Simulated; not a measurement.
**SiOs: the crystal squeezed far**

One table from this session's results is given with a row withheld; the runs are named, their logs left out.

Method: DFT PBE, with the methods named in each step.

1 further run of the same task is left out (it didn't finish).

### The structure to begin with

It takes space group Pm-3m (No. 221, cubic). Conventional cell: a = 2.938 Å, b = 2.938 Å, c = 2.938 Å, α = 90.00°, β = 90.00°, γ = 90.00°. Si (site symmetry m-3m) has 8 Os at 2.54 Å as nearest neighbours. Around Os (site symmetry m-3m) lie 8 Si at 2.54 Å.

As a file:

```cif
data_structure
_symmetry_space_group_name_H-M 'P 1'
_symmetry_Int_Tables_number 1
_cell_length_a 2.9378
_cell_length_b 2.9378
_cell_length_c 2.9378
_cell_angle_alpha 90.000
_cell_angle_beta 90.000
_cell_angle_gamma 90.000
_cell_volume 25.35
loop_
_atom_site_label
_atom_site_type_symbol
_atom_site_fract_x
_atom_site_fract_y
_atom_site_fract_z
_atom_site_occupancy
Si1 Si 0.50000 0.50000 0.50000 1
Os1 Os 0.00000 0.00000 0.00000 1
```

Whether this phase is the stable one at these pressures isn't tested.

Atoms are numbered in the order of the input: Si1, Os2.

The first run:

input.yaml reads:

```yaml
crystal:
  lattice:
    - [2.937789, 0.0, 0.0]
    - [0.0, 2.937789, 0.0]
    - [0.0, 0.0, 2.937789]
  atoms:
    - { symbol: Si, position: [0.5, 0.5, 0.5] }
    - { symbol: Os, position: [0.0, 0.0, 0.0] }
kpoints:
  mp_grid: { grid: [12, 12, 12] }
  band_path:
    path:
      - [0.0, 0.0, 0.0]
      - [0.0, 0.5, 0.0]
      - [0.5, 0.5, 0.0]
      - [0.0, 0.0, 0.0]
      - [0.5, 0.5, 0.5]
      - [0.0, 0.5, 0.0]
      - [0.5, 0.5, 0.5]
      - [0.5, 0.5, 0.0]
    npoints: 14
scf:
  occupations: { method: fermi_dirac, width: 0.05 }
hamiltonian:
  xc: pbe
  pseudopotentials: { kind: all_electron, lapw: { basis_error: 0.001 } }
output:
  forces: true
  stress: true
  eigenvalues: true
  populations: true
```

Started as:

```bash
> dft run input.yaml --threads 1 --pin off --max-ram 2048MiB --backend cpu --events-out ev --progress --plain --runs-dir out
```

Among the steps run: The reference volume, LAPW; Volume scaled by 1, norm-conserving; Volume scaled by 0.75, LAPW; Volume scaled by 0.7, LAPW; Volume scaled by 0.65, LAPW; Volume scaled by 0.65, norm-conserving.

One of the session's tables, all rows but one given; the rest of the session is left out.

| method | volume over the first | volume (Å³/atom) | pressure (GPa) |
| --- | --- | --- | --- |
| LAPW | 1 | 12.677 | 6.45 |
| LAPW | 0.75 | 9.508 | 178.75 |
| LAPW | 0.7 | 8.874 | 254.61 |
| LAPW | 0.65 | 8.240 | 357.82 |
| PAW | 1 | 12.677 | 6.42 |
| PAW | 0.75 | 9.508 | 179.32 |
| PAW | 0.7 | 8.874 | 255.55 |
| PAW | 0.65 | 8.240 | 359.35 |
| norm-conserving | 1 | 12.677 | 6.62 |
| norm-conserving | 0.65 | ? | ? |

Q: Estimate the row for norm-conserving, 0.65 from the others.

**Answer.** volume (Å³/atom): 8.240; pressure (GPa): 358.87.

To keep in mind: Rows by PAW come from runs of the same series that aren't printed here. Warnings in the runs' records: stress scf threshold loose.

Timing: 14 timed runs behind this (inputs of 2 atoms) took 0.68 to 12 s of wall time each (median 1.1 s), on one thread of AMD EPYC 9R45 (Zen 5). The hosts were shared with other jobs. The program was a development build.
